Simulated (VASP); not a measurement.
The system is ZrP2.

```
CELL_PARAMETERS angstrom
6.50500 0.00000 0.00000
0.00000 3.51690 0.00000
0.00000 0.00000 8.75700
ATOMIC_POSITIONS crystal
Zr 0.28038 0.25000 0.16277
Zr 0.21962 0.75000 0.66277
Zr 0.78038 0.25000 0.33723
Zr 0.71962 0.75000 0.83723
P 0.90490 0.25000 0.64460
P 0.59510 0.75000 0.14460
P 0.40490 0.25000 0.85540
P 0.09510 0.75000 0.35540
P 0.89080 0.25000 0.03960
P 0.60920 0.75000 0.53960
P 0.39080 0.25000 0.46040
P 0.10920 0.75000 0.96040
```

| Quantity | Value |
| --- | --- |
| Program | VASP 6.6.1 |
| Task | relaxation of cell and atoms |
| Functional | PBEsol |
| Potentials or basis | VASP PAW PBE potentials, release 64 (Zr_sv, P) |
| Cutoff | 600 eV |
| k mesh | 6 × 10 × 4 |
| Occupations | gaussian, width 0.1 eV |
| Spin | no spin polarisation |

At the start: pressure -3.3 GPa; volume 16.69 Å³/atom.

Problem. Where does the relaxation end?

Solution. Over 17 steps the energy falls by 5.7 meV/atom and the volume is 16.25 Å³/atom (-2.7 %); space group Pnma (No. 62, to 0.05 Å).

Step by step:
```tsv
step	energy change (eV)	largest force (eV/Å)	pressure (GPa)	volume (Å³)
1	0.0000	0.1124	-3.30	200.34
2	-0.0003	0.2298	3.86	190.52
3	-0.0546	0.1497	0.12	195.34
4	-0.0626	0.0919	0.07	195.24
5	-0.0679	0.0212	-0.02	195.04
6	-0.0679	0.0241	-0.01	195.05
7	-0.0683	0.0189	0.02	195.01
8	-0.0684	0.0189	0.04	194.98
9	-0.0686	0.0124	-0.05	195.08
10	-0.0686	0.0109	-0.08	195.12
11	-0.0687	0.0121	0.08	194.89
12	-0.0687	0.0100	0.04	194.96
13	-0.0688	0.0090	-0.01	195.01
14	-0.0688	0.0093	-0.01	195.01
15	-0.0688	0.0051	-0.01	195.01
16	-0.0689	0.0046	-0.01	195.01
17	-0.0689	0.0023	0.01	194.99
```

Final structure:
```
CELL_PARAMETERS angstrom
6.41949 0.00000 0.00000
0.00000 3.48044 0.00000
0.00000 0.00000 8.72706
ATOMIC_POSITIONS crystal
Zr 0.27772 0.25000 0.16344
Zr 0.22228 0.75000 0.66344
Zr 0.77772 0.25000 0.33656
Zr 0.72228 0.75000 0.83656
P 0.90305 0.25000 0.64239
P 0.59695 0.75000 0.14239
P 0.40305 0.25000 0.85761
P 0.09695 0.75000 0.35761
P 0.88779 0.25000 0.03968
P 0.61221 0.75000 0.53968
P 0.38779 0.25000 0.46032
P 0.11221 0.75000 0.96032
```

Caveat: the PAW data sets were made with another functional, which shifts forces and pressure a little.

The PBEsol cell relaxation behind this (12 atoms in its input) took 2.3 h (wall time) on one MPI rank of AMD EPYC 9R45 (Zen 5). Launch command: `mpirun -np 1 vasp_std > vasp.out`. The host was shared, so the time is rough.
